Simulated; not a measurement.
The system is ZrO2.

```xyz
12
Lattice="5.2600 0.0000 0.0000 0.0000 5.0680 0.0000 0.0000 0.0000 5.0770" Properties=species:S:1:pos:R:3 pbc="T T T"
Zr    2.7878    3.7148    1.2692
Zr    2.4722    1.3532    3.8077
Zr    0.1578    1.3532    1.2692
Zr    5.1022    3.7148    3.8077
O     3.8345    2.3465    2.5385
O     1.4255    2.7215    0.0000
O     1.2045    2.7215    2.5385
O     4.0555    2.3465    0.0000
O     4.5289    4.7234    2.0003
O     0.7311    0.3446    4.5388
O     1.8989    0.3446    2.0003
O     3.3611    4.7234    4.5388
```

Measurements of this composition are mostly on another form, of space group No. 14.

Base run:

```yaml
Program: an electronic-structure code
Functional: PBE
Potentials_or_basis: built-in PAW
Cutoff: "420 eV (not typed: the program's choice for these potentials)"
k_mesh: 4 × 4 × 4
Occupations: fermi-dirac, width 0.05 eV
Spin: no spin polarisation
Hubbard_terms: Zr d U = 4 eV
```

Its results: band gap on the k mesh 4.62 eV, indirect (least direct gap 4.75 eV); pressure 11.2 GPa; largest force 0.227 eV/Å.

Task: The run is repeated on the same cell with these changes: hubbard terms from Zr d U = 4 eV to Zr d U = 3 eV. What comes out?

Result: Band gap on the k mesh 4.43 eV, indirect (least direct gap 4.55 eV); pressure 9.9 GPa; largest force 0.217 eV/Å.

A k mesh can miss the band edges.

Of two timed runs behind this (PBE+U single point; inputs of 12 atoms), the shorter took 7.4 s of wall time and the longer 9 s, on 4 threads of Arm Neoverse V1. Launch command: `dft run input.yaml --threads 4 --pin off --max-ram 11264MiB --backend cpu --events-out ev --progress --plain --runs-dir out`. The hosts were shared, and the program was a development build.
